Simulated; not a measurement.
CH3CN on the (111) surface of HfO$_{2}$, space group Fm-3m (No. 225) (top face towards +c; held atoms: 1, 2, 3, 4, 5, 6, 7, 8, 9, 10, 11, 12, 13, 14, 15, 16), one molecule per 44.6 Å². Starting structure (upright, lowest atom N over a top O site; the molecule's atoms stand last):

```
CELL_PARAMETERS angstrom
7.17414 0.00000 0.00000
-3.58707 6.21299 0.00000
0.00000 0.00000 28.31238
ATOMIC_POSITIONS crystal
O 0.50000 0.50000 0.28256
O 0.50000 0.00000 0.28256
O 0.00000 0.50000 0.28256
O 0.00000 0.00000 0.28256
Hf 0.33333 0.16667 0.30842
Hf 0.33333 0.66667 0.30842
Hf 0.83333 0.16667 0.30842
Hf 0.83333 0.66667 0.30842
O 0.66667 0.33333 0.33429
O 0.66667 0.83333 0.33429
O 0.16667 0.33333 0.33429
O 0.16667 0.83333 0.33429
O 0.83333 0.66667 0.38601
O 0.83333 0.16667 0.38601
O 0.33333 0.66667 0.38601
O 0.33333 0.16667 0.38601
Hf 0.66667 0.33333 0.41162
Hf 0.66667 0.83333 0.41162
Hf 0.16667 0.33333 0.41162
Hf 0.16667 0.83333 0.41162
O 0.00000 0.50000 0.43790
O 0.00000 0.00000 0.43790
O 0.50000 0.50000 0.43790
O 0.50000 0.00000 0.43790
O 0.16667 0.83333 0.48780
O 0.16667 0.33333 0.48780
O 0.66667 0.83333 0.48780
O 0.66667 0.33333 0.48780
Hf 0.00000 0.50000 0.51380
Hf 0.00000 0.00000 0.51380
Hf 0.50000 0.50000 0.51380
Hf 0.50000 0.00000 0.51380
O 0.33333 0.66667 0.54192
O 0.33333 0.16667 0.54192
O 0.83333 0.66667 0.54192
O 0.83333 0.16667 0.54192
C 0.83333 0.16667 0.72560
C 0.83333 0.16667 0.67392
N 0.83333 0.16667 0.63304
H 0.69733 0.01274 0.73866
H 0.98726 0.18460 0.73866
H 0.81540 0.30267 0.73866
```

Theory: DFT PBE+D3(BJ), scalar-relativistic, plane waves, PAW. Cutoff 420 eV; k points 3×3×1 on the computed 42-atom cell (Γ-centred); Gaussian smearing, width 0.05 eV; no spin polarisation. A dipole correction removes the field between periodic images along c.

E_ads is per molecule, from the clean relaxed slab and the free relaxed molecule; negative means bound; no zero-point or thermal terms, forces under 0.04 eV/Å, and the free molecule is spin-polarised where open-shell. Heights count from the highest slab atom.

(1) What does it relax to?

Each end is the local minimum that its start leads to.

Results:

(1) E_ads = 0.05 eV; the molecule stays whole. Final structure after 9 steps:

```yaml
crystal:
  lattice:
    - [7.17414, 0.00000, 0.00000]
    - [-3.58707, 6.21299, 0.00000]
    - [0.00000, 0.00000, 28.31238]
  atoms:
    - { symbol: O, position: [0.50000, 0.50000, 0.28256] }
    - { symbol: O, position: [0.50000, 0.00000, 0.28256] }
    - { symbol: O, position: [0.00000, 0.50000, 0.28256] }
    - { symbol: O, position: [0.00000, 0.00000, 0.28256] }
    - { symbol: Hf, position: [0.33333, 0.16667, 0.30842] }
    - { symbol: Hf, position: [0.33333, 0.66667, 0.30842] }
    - { symbol: Hf, position: [0.83333, 0.16667, 0.30842] }
    - { symbol: Hf, position: [0.83333, 0.66667, 0.30842] }
    - { symbol: O, position: [0.66667, 0.33333, 0.33429] }
    - { symbol: O, position: [0.66667, 0.83333, 0.33429] }
    - { symbol: O, position: [0.16667, 0.33333, 0.33429] }
    - { symbol: O, position: [0.16667, 0.83333, 0.33429] }
    - { symbol: O, position: [0.83333, 0.66667, 0.38601] }
    - { symbol: O, position: [0.83333, 0.16667, 0.38601] }
    - { symbol: O, position: [0.33333, 0.66667, 0.38601] }
    - { symbol: O, position: [0.33333, 0.16667, 0.38601] }
    - { symbol: Hf, position: [0.66677, 0.33323, 0.41165] }
    - { symbol: Hf, position: [0.66677, 0.83353, 0.41165] }
    - { symbol: Hf, position: [0.16647, 0.33323, 0.41165] }
    - { symbol: Hf, position: [0.16667, 0.83333, 0.41152] }
    - { symbol: O, position: [0.99908, 0.49816, 0.43811] }
    - { symbol: O, position: [0.99908, 0.00092, 0.43811] }
    - { symbol: O, position: [0.50000, 0.50000, 0.43728] }
    - { symbol: O, position: [0.50184, 0.00092, 0.43811] }
    - { symbol: O, position: [0.16667, 0.83333, 0.48712] }
    - { symbol: O, position: [0.17129, 0.33564, 0.48804] }
    - { symbol: O, position: [0.66436, 0.82871, 0.48804] }
    - { symbol: O, position: [0.66436, 0.33564, 0.48804] }
    - { symbol: Hf, position: [0.00052, 0.50105, 0.51400] }
    - { symbol: Hf, position: [0.00052, 0.99948, 0.51400] }
    - { symbol: Hf, position: [0.50000, 0.50000, 0.51319] }
    - { symbol: Hf, position: [0.49895, 0.99948, 0.51400] }
    - { symbol: O, position: [0.33124, 0.66876, 0.54245] }
    - { symbol: O, position: [0.33124, 0.16248, 0.54245] }
    - { symbol: O, position: [0.83752, 0.66876, 0.54245] }
    - { symbol: O, position: [0.83333, 0.16667, 0.54025] }
    - { symbol: C, position: [0.83333, 0.16667, 0.75109] }
    - { symbol: C, position: [0.83333, 0.16667, 0.69975] }
    - { symbol: N, position: [0.83333, 0.16667, 0.65875] }
    - { symbol: H, position: [0.69836, 0.01588, 0.76452] }
    - { symbol: H, position: [0.98412, 0.18248, 0.76452] }
    - { symbol: H, position: [0.81752, 0.30164, 0.76452] }
```

The reference crystal is the fluorite-type form of HfO2, which isn't its usual structure.

Wall times, where recorded: PBE+D3(BJ) cell relaxation (3 atoms), 2.6 s on 4 threads; PBE+D3(BJ) single point (3 runs, 6 to 42 atoms), 2 to 28 s each on 4 threads; PBE+D3(BJ) relaxation (3 runs, 36 to 42 atoms), 53 s to 4.3 min each on 4 to 8 threads. They ran on Intel Xeon 6975P-C (Granite Rapids) or Intel Xeon Platinum 8488C (Sapphire Rapids). Launch command of the longest: `dft run input.yaml --threads 4 --pin off --max-ram 12288MiB --backend cpu --events-out ev --progress --plain --runs-dir out`. The times give a sense of scale, and aren't a controlled comparison. The hosts were shared, and the program was a development build.
